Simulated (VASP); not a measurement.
# GaP (P6_3mc) in VASP: a series of runs

Runs on GaP. Level: PBEsol. Tasks: single point.

Everything below comes from runs of VASP 6.6.1. Logs are shortened: lines on timing, memory, paths and dates and some standing lists are left out, and cuts for length are marked.

### Step 1. The crystal as given

It takes space group P6_3mc (No. 186, hexagonal). The conventional cell has a = 3.862 Å, b = 3.862 Å, c = 6.318 Å, α = 90.00°, β = 90.00°, γ = 120.00°. Around Ga (site symmetry 3m) lie 4 P at 2.36 to 2.37 Å. Around P (site symmetry 3m) lie 4 Ga at 2.36 to 2.37 Å.

Measurements of this composition are mostly on another form, of space group No. 216.

### Step 2. Single point, PBEsol

INCAR reads:

```
PREC = Accurate
ENCUT = 520
EDIFF = 1E-6
ISMEAR = 0
SIGMA = 0.05
LREAL = False
LASPH = True
NELM = 100
ALGO = Normal
ISIF = 2
LWAVE = False
LCHARG = False
GGA = PS
NBANDS = 26
```

KPOINTS reads:

```
regular mesh
0
Gamma
  9 9 4
```

POSCAR reads:

```
GaP
1.0
    3.8616000000      0.0000000000      0.0000000000
   -1.9308000000      3.3442436993      0.0000000000
    0.0000000000      0.0000000000      6.3183073272
Ga P
2 2
Direct
    0.6666666667      0.3333333333      0.5000601198
    0.3333333333      0.6666666667      0.0000601198
    0.6666666667      0.3333333333      0.8739398802
    0.3333333333      0.6666666667      0.3739398802
```

Potentials or basis: VASP PAW PBE potentials, release 64 (Ga_d, P).

Run with:

```bash
cat potpaw_PBE.64/Ga_d/POTCAR potpaw_PBE.64/P/POTCAR > POTCAR
mpirun -np 1 vasp_std > vasp.out
```

OUTCAR:

```text
PREC = Accurate
   ENCUT = 520
   EDIFF = 1E-6
   ISMEAR = 0
   LREAL = False
   LASPH = True
   NELM = 100
   ISIF = 2
   GGA = PS

 ion  position               nearest neighbor table
   1  0.667  0.333  0.500-   3 2.36   4 2.37   4 2.37   4 2.37
   2  0.333  0.667  0.000-   4 2.36   3 2.37   3 2.37   3 2.37
   3  0.667  0.333  0.874-   1 2.36   2 2.37   2 2.37   2 2.37
   4  0.333  0.667  0.374-   2 2.36   1 2.37   1 2.37   1 2.37

  LATTYP: Found a hexagonal cell.
 ALAT       =     3.8616000000
 C/A-ratio  =     1.6361889702

  Lattice vectors:

 A1 = (   3.8616000000,   0.0000000000,   0.0000000000)
 A2 = (  -1.9308000000,   3.3442436993,   0.0000000000)
 A3 = (   0.0000000000,   0.0000000000,   6.3183073272)

Analysis of symmetry for initial positions (statically):
=====================================================================
 Subroutine PRICEL returns:
 Original cell was already a primitive cell.

 Routine SETGRP: Setting up the symmetry group for a
 hexagonal supercell.

 Subroutine GETGRP returns: Found 12 space group operations
 (whereof  6 operations were pure point group operations)
 out of a pool of 24 trial point group operations.

The static configuration has the point symmetry C_3v.
 The point group associated with its full space group is C_6v.

Analysis of symmetry for dynamics (positions and initial velocities):
=====================================================================
 Subroutine PRICEL returns:
 Original cell was already a primitive cell.

 Routine SETGRP: Setting up the symmetry group for a
 hexagonal supercell.

 Subroutine GETGRP returns: Found 12 space group operations
 (whereof  6 operations were pure point group operations)
 out of a pool of 24 trial point group operations.

The dynamic configuration has the point symmetry C_3v.
 The point group associated with its full space group is C_6v.

 Subroutine INISYM returns: Found 12 space group operations
 (whereof  6 operations are pure point group operations),
 and found     1 'primitive' translations

----------------------------------------------------------------------------------------

                                     Primitive cell

  volume of cell :      81.5955

  direct lattice vectors                    reciprocal lattice vectors
     3.861600000  0.000000000  0.000000000     0.258960017  0.149510635  0.000000000
    -1.930800000  3.344243699  0.000000000     0.000000000  0.299021271  0.000000000
     0.000000000  0.000000000  6.318307327     0.000000000  0.000000000  0.158270237

  length of vectors
     3.861600000  3.861600000  6.318307327     0.299021271  0.299021271  0.158270237

  position of ions in fractional coordinates (direct lattice)
     0.666666667  0.333333333  0.500060120
     0.333333333  0.666666667  0.000060120
     0.666666667  0.333333333  0.873939880
     0.333333333  0.666666667  0.373939880

  ion indices of the primitive-cell ions
   primitive index   ion index
                 1           1
                 2           2
                 3           3
                 4           4

----------------------------------------------------------------------------------------

 KPOINTS: regular mesh

Automatic generation of k-mesh.
 Grid dimensions read from file:
 generate k-points for:    9    9    4

 Generating k-lattice:

  Cartesian coordinates                     Fractional coordinates (reciprocal lattice)
     0.028773335  0.016612293  0.000000000     0.111111111  0.000000000  0.000000000
     0.000000000  0.033224586  0.000000000     0.000000000  0.111111111  0.000000000
     0.000000000  0.000000000  0.039567559     0.000000000  0.000000000  0.250000000

  Length of vectors
     0.033224586  0.033224586  0.039567559

  Shift w.r.t. Gamma in fractional coordinates (k-lattice)
     0.000000000  0.000000000  0.000000000

 Subroutine IBZKPT returns following result:
 ===========================================

 Found     36 irreducible k-points:

 Following reciprocal coordinates:
            Coordinates               Weight
  0.000000  0.000000  0.000000      1.000000
  0.111111  0.000000  0.000000      6.000000
  0.222222  0.000000  0.000000      6.000000
  0.333333 -0.000000  0.000000      6.000000
  0.444444  0.000000  0.000000      6.000000
  0.111111  0.111111  0.000000      6.000000
[... 16 lines left out ...]
  0.333333  0.222222  0.250000     24.000000
  0.333333  0.333333  0.250000      4.000000
 [... further k-points ...]
   k-points           NKPTS =     36   k-points in BZ     NKDIM =     36   number of bands    NBANDS=     26
   number of dos      NEDOS =    301   number of ions     NIONS =      4
   total plane-waves  NPLWV =  43200
   dimension x,y,z NGX =    30 NGY =   30 NGZ =   48
   dimension x,y,z NGXF=    60 NGYF=   60 NGZF=   96
   ions per type =               2   2
   NGX,Y,Z   is equivalent  to a cutoff of  12.92, 12.92, 12.63 a.u.
   NGXF,Y,Z  is equivalent  to a cutoff of  25.83, 25.83, 25.26 a.u.
 SYSTEM =  unknown system
   PREC   = accura    normal or accurate (medium, high low for compatibility)
   ISTART =      0    job   : 0-new  1-cont  2-samecut
   ICHARG =      2    charge: 1-file 2-atom 10-const
   ISPIN  =      1    spin polarized calculation?
   LNONCOLLINEAR =      F non collinear calculations
   LSORBIT =      F    spin-orbit coupling
   LASPH  =      T    aspherical Exc in radial PAW
   ENCUT  =  520.0 eV  38.22 Ry    6.18 a.u.   7.18  7.18 11.75*2*pi/ulx,y,z
   NELM   =    100;   NELMIN=  2; NELMDL= -5     # of ELM steps
   EDIFF  = 0.1E-05   stopping-criterion for ELM
   LREAL  =      F    real-space projection
   EDIFFG = 0.1E-04   stopping-criterion for IOM
   NSW    =      0    number of steps for IOM
   IBRION =     -1    ionic relax: 0-MD 1-quasi-New 2-CG
   NFREE  =      0    steps in history (QN), initial steepest desc. (CG)
   ISIF   =      2    stress and relaxation
   ISYM   =      2    0-nonsym 1-usesym 2-fastsym
   POTIM  = 0.5000    time-step for ionic-motion
   TEBEG  =    0.0;   TEEND  =   0.0 temperature during run
   PSTRESS=    0.0 pullay stress
   NELECT =      36.0000    total number of electrons
   NUPDOWN=      -1.0000    fix difference up-down
   EMIN   =  10.00;   EMAX   =-10.00  energy-range for DOS
   EFERMI =   0.00;   METHOD = LEGACY
   ISMEAR =     0;   SIGMA  =   0.05  broadening in eV -4-tet -1-fermi 0-gaus
   EFERMI_NEDOS =   21; number of points for ismear=-14 and -15
   IALGO  =     38    algorithm
   IMIX   =      4    mixing-type and parameters
     AMIX     =   0.40;   BMIX     =  1.00
     AMIX_MAG =   1.60;   BMIX_MAG =  1.00
  volume/ion in A,a.u.               =      20.40       137.66
  Fermi-wavevector in a.u.,A,eV,Ry     =   1.246294  2.355153 21.133217  1.553248
  Thomas-Fermi vector in A             =   2.380477
   LORBIT       =      0    0 simple, 1 ext, 2 COOP (PROOUT), +10 PAW based schemes
   GGA     = PS    functional components
   LHFCALC =     F    Hartree Fock is set to
   AEXX    =    0.0000 exact exchange contribution
   IVDW    =     0    specifies the selected vdW correction
   LEPSILON=     F    determine dielectric tensor
   LRPA    =     F    only Hartree local field effects (RPA)
 non-spin polarized calculation
 Gauss-broadening in eV      SIGMA  =   0.05
  energy-cutoff  :      520.00
  volume of cell :       81.60
 maximum number of plane-waves:      2210
 NGX is ok and might be reduce to    30
   NGX = 15   NGY = 15   NGZ = 23

 number of electron      35.9999997 magnetization

 Free energy of the ion-electron system (eV)
  ---------------------------------------------------
  ext. energy  EPLUGINS =         0.00000000
  ---------------------------------------------------
  free energy    TOTEN  =       -19.80667335 eV

  energy without entropy =      -19.80667335  energy(sigma->0) =      -19.80667335

 E-fermi :   4.8343     XC(G=0):  -9.9797

 val. band max:        4.5829387666   @ k =   0.0000   0.0000   0.0000
 cond. band min:       5.7723217106   @ k =   0.0000   0.0000   0.0000
 fundamental gap:      1.1893829441
 Fermi energy:         4.8342694921

 k-point     1 :       0.0000    0.0000    0.0000
  band No.  band energies     occupation
      1     -10.1253      2.00000
      2     -10.0434      2.00000
      3     -10.0366      2.00000
      4     -10.0366      2.00000
      5     -10.0221      2.00000
      6     -10.0221      2.00000
[... 18 lines left out ...]
     25      10.0484      0.00000
     26      12.4127      0.00000

 k-point     2 :       0.1111    0.0000    0.0000
  band No.  band energies     occupation
      1     -10.1284      2.00000
      2     -10.0493      2.00000
      3     -10.0386      2.00000
      4     -10.0329      2.00000
      5     -10.0181      2.00000
      6     -10.0174      2.00000
[... 18 lines left out ...]
     25      10.5349      0.00000
     26      11.5015      0.00000

 k-point     3 :       0.2222    0.0000    0.0000
  band No.  band energies     occupation
      1     -10.1369      2.00000
      2     -10.0758      2.00000
      3     -10.0308      2.00000
      4     -10.0247      2.00000
      5     -10.0069      2.00000
      6     -10.0058      2.00000
[... 18 lines left out ...]
     25      11.2285      0.00000
     26      11.7526      0.00000

 k-point     4 :       0.3333   -0.0000    0.0000
  band No.  band energies     occupation
      1     -10.1470      2.00000
      2     -10.1039      2.00000
      3     -10.0228      2.00000
      4     -10.0180      2.00000
      5      -9.9936      2.00000
      6      -9.9934      2.00000
[... 18 lines left out ...]
     25      12.0087      0.00000
     26      13.0425      0.00000
[... 496 lines left out ...]
      1     -10.1393      2.00000
      2     -10.1164      2.00000
      3     -10.0164      2.00000
      4     -10.0131      2.00000
      5      -9.9977      2.00000
      6      -9.9952      2.00000
[... 18 lines left out ...]
     25      11.0749      0.00000
     26      12.5096      0.00000

 k-point    23 :       0.3333    0.2222    0.2500
  band No.  band energies     occupation
      1     -10.1404      2.00000
      2     -10.1276      2.00000
      3     -10.0159      2.00000
      4     -10.0061      2.00000
      5      -9.9957      2.00000
      6      -9.9920      2.00000
[... 18 lines left out ...]
     25      12.2938      0.00000
     26      12.5951      0.00000

 k-point    24 :       0.3333    0.3333    0.2500
  band No.  band energies     occupation
      1     -10.1344      2.00000
      2     -10.1344      2.00000
      3     -10.0171      2.00000
      4      -9.9981      2.00000
      5      -9.9981      2.00000
      6      -9.9933      2.00000
[... 18 lines left out ...]
     25      12.7652      0.00000
     26      12.8638      0.00000

 [... further k-points ...]

------------------------ aborting loop because EDIFF is reached ----------------------------------------

  FORCE on cell =-STRESS in cart. coord.  units (eV):
  Direction    XX          YY          ZZ          XY          YZ          ZX
  --------------------------------------------------------------------------------------
  -------------------------------------------------------------------------------------
  Total       -0.8893413     -0.8893413     -0.1943689      0.0000000     -0.0000000      0.0000000
  in kB      -17.4627690    -17.4627690     -3.8165539      0.0000000     -0.0000000      0.0000000
  external PRESSURE =     -12.9140307 kB  Pullay stress =       0.0000000 kB

 VOLUME and BASIS-vectors are now :
 -----------------------------------------------------------------------------
  energy-cutoff  :      520.00
  volume of cell :       81.60
      direct lattice vectors                 reciprocal lattice vectors
     3.861600000  0.000000000  0.000000000     0.258960017  0.149510635  0.000000000
    -1.930800000  3.344243699  0.000000000     0.000000000  0.299021271  0.000000000
     0.000000000  0.000000000  6.318307327     0.000000000  0.000000000  0.158270237

 POSITION                                       TOTAL-FORCE (eV/Angst)
 -----------------------------------------------------------------------------------
      1.93080      1.11475      3.15953         0.000000      0.000000     -0.066853
     -0.00000      2.22950      0.00038        -0.000000      0.000000     -0.066853
      1.93080      1.11475      5.52182        -0.000000      0.000000      0.066853
     -0.00000      2.22950      2.36267         0.000000      0.000000      0.066853
 -----------------------------------------------------------------------------------
    total drift:                               -0.000000     -0.000000     -0.000484

  FREE ENERGIE OF THE ION-ELECTRON SYSTEM (eV)
  ---------------------------------------------------
  free  energy   TOTEN  =       -19.8066733486 eV

  energy  without entropy=      -19.8066733486  energy(sigma->0) =      -19.80667335
```

Wall time 37 s (1 thread of Intel Xeon 6975P-C (Granite Rapids), shared host); peak memory 0.21 GiB.

What came out:

```yaml
Free_energy: -19.8067 eV
Pressure: -1.3 GPa
Largest_force: 0.067 eV/Å
Band_gap_on_the_k_mesh: 1.19 eV, direct
```

Forces on the atoms (eV/Å):
```
Ga   0.000  0.000 -0.067
Ga   0.000  0.000 -0.067
P    0.000  0.000  0.067
P    0.000  0.000  0.067
```

Stress tensor (GPa, compression positive):
```
-1.75  0.00  0.00
 0.00 -1.75  0.00
 0.00  0.00 -0.38
```

Caveat: the PAW data sets were made with another functional, which shifts forces and pressure a little; an odd mesh through Γ misses points on the zone boundary, where band edges often lie.

### Step 3. Single point, PBEsol

This run uses another cell than the first one, of 20.04 Å³/atom, 0.982 times its volume.

INCAR reads:

```
  PREC = Accurate
  ENCUT = 520
  EDIFF = 1E-6
  ISMEAR = 0
  SIGMA = 0.05
  LREAL = False
  LASPH = True
  NELM = 100
  ALGO = Normal
  ISIF = 2
  LWAVE = False
  LCHARG = False
  GGA = PS
  NBANDS = 26
```

KPOINTS reads:

```
Automatic mesh
0
Gamma
  9 9 4
```

POSCAR reads:

```
GaP
1.0
    3.9478000000      0.0000000000      0.0000000000
   -1.9739000000      3.4188950891      0.0000000000
    0.0000000000      0.0000000000      5.9392000000
Ga P
2 2
Direct
    0.6666666667      0.3333333333      0.5000601198
    0.3333333333      0.6666666667      0.0000601198
    0.6666666667      0.3333333333      0.8739398802
    0.3333333333      0.6666666667      0.3739398802
```

Potentials or basis: VASP PAW PBE potentials, release 64 (Ga_d, P).

Run with:

```bash
cat potpaw_PBE.64/Ga_d/POTCAR potpaw_PBE.64/P/POTCAR > POTCAR
mpirun -np 1 vasp_std > vasp.out
```

Run time: 35 s. Hardware: 1 thread of Intel Xeon 6975P-C (Granite Rapids), shared host; peak memory 0.22 GiB.

The run converged. Its results:

| Item | Value |
| --- | --- |
| Free energy | -19.5167 eV |
| Pressure | 1.6 GPa |
| Largest force | 1.108 eV/Å |
| Band gap on the k mesh | 0.47 eV, direct |

Forces on the atoms (eV/Å):
```
Ga   0.000  0.000 -1.108
Ga   0.000  0.000 -1.108
P    0.000  0.000  1.108
P    0.000  0.000  1.108
```

Stress tensor (GPa, compression positive):
```
-5.21  0.00  0.00
 0.00 -5.21  0.00
 0.00  0.00 15.07
```

Levels at points of the mesh, in eV from the valence-band top:
```
           k point  band 16  band 17  band 18  band 19  band 20  band 21
(0.00, 0.00, 0.00)    -0.07     0.00     0.00     0.47     1.90     3.20
(0.00, 0.00, 0.50)    -0.97    -0.97    -0.97     1.58     1.58     4.09
```

Caveat: the PAW data sets were made with another functional, which shifts forces and pressure a little; an odd mesh through Γ misses points on the zone boundary, where band edges often lie.
